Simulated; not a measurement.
Starting structure, O put at a bridge Al-Al site (Al, Fm-3m (No. 225), (1 1 1) face):

```
CELL_PARAMETERS angstrom
2.83943 0.00000 0.00000
-1.41971 2.45902 0.00000
0.00000 0.00000 25.95515
ATOMIC_POSITIONS crystal
Al 0.66667 0.33333 0.32749
Al 0.33333 0.66667 0.41681
Al 0.00000 0.00000 0.50507
Al 0.66667 0.33333 0.59469
O 0.16667 0.83333 0.64169
```

Method: DFT PBEsol, scalar-relativistic, plane waves, PAW. Cutoff 420 eV; k points 12×12×1 on the computed 5-atom cell (Γ-centred); Gaussian smearing, width 0.10 eV; no spin polarisation. The cell repeats along c with a dipole correction in the vacuum.

Atoms 1, 2 (counted from 1) are held. The cell is fixed. Force threshold 0.03 eV/Å.

```tsv
step	E − E_final (eV)	largest force (eV/Å)
1	1.943	4.667
2	1.373	3.101
3	0.938	1.158
4	0.366	1.904
5	0.041	0.866
6	0.001	0.051
7	0.001	0.046
8	0.000	0.017
9	0.000	0.048
10	0.000	0.003
```

**Question.** What is the final structure?

**Answer.**
```yaml
crystal:
  lattice:
    - [2.83943, 0.00000, 0.00000]
    - [-1.41971, 2.45902, 0.00000]
    - [0.00000, 0.00000, 25.95515]
  atoms:
    - { symbol: Al, position: [0.66667, 0.33333, 0.32749] }
    - { symbol: Al, position: [0.33333, 0.66667, 0.41681] }
    - { symbol: Al, position: [0.99898, 0.00102, 0.50496] }
    - { symbol: Al, position: [0.66453, 0.33547, 0.59646] }
    - { symbol: O, position: [0.33118, 0.66882, 0.62438] }
```

The end is the local minimum or symmetric point that this start leads to. The slab is only 7.0 Å thick, so the energy isn't converged with thickness.

Spin polarisation was left out, and a magnetic state may lie lower.

Cost: 1 run of about 2.3 core-minutes, on Arm Neoverse V1 (shared hosts).